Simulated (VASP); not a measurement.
The system is MnPt.

```
Pt Mn
1.0
     2.83000    0.00000    0.00000
     0.00000    2.83000    0.00000
     0.00000    0.00000    3.66000
Pt Mn
1 1
Direct
  0.50000 0.50000 0.50000
  0.00000 0.00000 0.00000
```

- Program: VASP 6.6.1
- Task: relaxation of cell and atoms
- Functional: BLYP
- Dispersion: D4
- Potentials or basis: VASP PAW PBE potentials, release 64 (Pt, Mn_pv)
- Cutoff: 600 eV
- k mesh: 9 × 9 × 7
- Occupations: fermi-dirac, width 0.05 eV
- Spin: collinear spin, ferromagnetic start
- Starting moments: [0.0, 4.0] μB

At the start: pressure 3.2 GPa; volume 14.66 Å³/atom.

Problem. Where does the relaxation end?

Solution. Over 8 steps the energy falls by 22.2 meV/atom and the volume is 15.12 Å³/atom (+3.2 %); space group P4/mmm (No. 123, to 0.05 Å); moment 4.40 μB per cell.

The path:
```tsv
step	energy change (eV)	largest force (eV/Å)	pressure (GPa)	volume (Å³)
1	0.0000	0.0000	3.16	29.31
2	-0.0120	0.0000	-2.62	30.55
3	-0.0129	0.0000	-1.41	30.27
4	-0.0290	0.0000	-1.14	30.33
5	-0.0439	0.0000	-0.85	30.39
6	-0.0441	0.0000	-0.84	30.39
7	-0.0428	0.0000	1.62	29.92
8	-0.0444	0.0000	-0.03	30.24
```

Final structure:
```cif
data_structure
_symmetry_space_group_name_H-M 'P 1'
_symmetry_Int_Tables_number 1
_cell_length_a 2.9595
_cell_length_b 2.9595
_cell_length_c 3.4525
_cell_angle_alpha 90.000
_cell_angle_beta 90.000
_cell_angle_gamma 90.000
_cell_volume 30.24
loop_
_atom_site_label
_atom_site_type_symbol
_atom_site_fract_x
_atom_site_fract_y
_atom_site_fract_z
_atom_site_occupancy
Pt1 Pt 0.50000 0.50000 0.50000 1
Mn1 Mn 0.00000 0.00000 0.00000 1
```

Caveat: the PAW data sets were made with another functional, which shifts forces and pressure a little; pairwise dispersion overbinds metals, which lowers pressure and volume.

Time and hardware: the BLYP+D4 cell relaxation behind this (2 atoms in its input) needed 8.1 min of wall time on one MPI rank of Intel Xeon Platinum 8259CL (Skylake/Cascade Lake). Launch command: `mpirun -np 1 vasp_std > vasp.out`. The host was shared with other jobs.
